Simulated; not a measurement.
# Ti: other elements on the same sites

Level of theory: DFT r2SCAN, scalar-relativistic, plane waves, PAW. (500 eV cutoff, 18×18×10 k-mesh, Gaussian smearing of 0.10 eV, no spin polarisation)

Starting point, cell and atoms relaxed:

```xyz
2
Lattice="2.9358 0.0000 0.0000 -1.4679 2.5425 0.0000 0.0000 0.0000 4.6362" Properties=species:S:1:pos:R:3 pbc="T T T"
Ti    0.0000    1.6950    1.1590
Ti    1.4679    0.8475    3.4771
```

Each substitution replaces an element on all its sites; cell and atoms are then relaxed within the symmetry of the start. The crystals needn't be the stable forms of their compositions. Lengths are those of the primitive cell. Mesh and smearing follow each crystal's size and gap, and all runs are without spin polarisation.

Spin-orbit coupling is left out, which matters for the bands and energies of heavy elements.

Give the relaxed structure after Ti→Ru.

```xyz
2
Lattice="2.7024 0.0000 0.0000 -1.3512 2.3403 0.0000 0.0000 0.0000 4.2660" Properties=species:S:1:pos:R:3 pbc="T T T"
Ru    0.0000    1.5602    1.0665
Ru    1.3512    0.7801    3.1995
```
Symmetry: P6_3/mmc, No. 194, hexagonal system. Conventional cell: a = 2.702 Å, b = 2.702 Å, c = 4.266 Å, α = 90.00°, β = 90.00°, γ = 120.00°. Ru (site symmetry -6m2) has 12 Ru at 2.64 to 2.70 Å as nearest neighbours.

Give the relaxed structure after Ti→Hf.

```xyz
2
Lattice="3.1992 0.0000 0.0000 -1.5996 2.7706 0.0000 0.0000 0.0000 5.0443" Properties=species:S:1:pos:R:3 pbc="T T T"
Hf    0.0000    1.8471    1.2611
Hf    1.5996    0.9235    3.7832
```
It takes space group P6_3/mmc (No. 194, hexagonal). Conventional cell: a = 3.199 Å, b = 3.199 Å, c = 5.044 Å, α = 90.00°, β = 90.00°, γ = 120.00°. Around Hf (site symmetry -6m2) lie 12 Hf at 3.13 to 3.20 Å.

Time and hardware: 6 of the runs behind this (r2SCAN cell relaxation; inputs of 2 atoms) took 15 s to 2.2 min of wall time each (median 31 s), on 1 to 2 threads of Intel Xeon 6975P-C (Granite Rapids) or virtual AMD Turin (Zen 5). Launch command of the longest: `dft run input.yaml --threads 1 --pin off --max-ram 2560MiB --backend cpu --events-out ev --progress --plain --runs-dir out`. The hosts were shared with other jobs. The program was a development build.
